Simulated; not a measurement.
# AlCu: equation of state with r2SCAN

AlCu:

```
Cu Al
1.0
     2.99751    0.00000    0.00000
     0.00000    2.99751    0.00000
     0.00000    0.00000    2.99751
Cu Al
1 1
Direct
  0.50000 0.50000 0.50000
  0.00000 0.00000 0.00000
```

The cell comes from a database or a generator and needn't be the stable form of this composition.

```
Program             : unnamed code
Task                : equation of state
Functional          : r2SCAN
Potentials or basis : all-electron LAPW, scalar-relativistic
Basis error allowed : 0.001 eV/atom
k mesh              : 9 × 9 × 9
Occupations         : fermi-dirac, width 0.05 eV
Spin                : no spin polarisation
```

The equilibrium volume is 12.94 Å³/atom and the bulk modulus is 133 GPa. The pressure derivative of the bulk modulus is 4.9.

Energy against volume, from the lowest point:
```
volume (Å³/atom)  energy (meV/atom)
          12.658               2.63
          12.928               0.00
          13.197               2.06
          13.466               8.30
          13.736              18.17
          14.005              31.32
          14.274              47.31
```

All runs of the series together: 79 s on 1 thread of Intel(R) Xeon(R) Processor @ 2.70GHz (shared host).
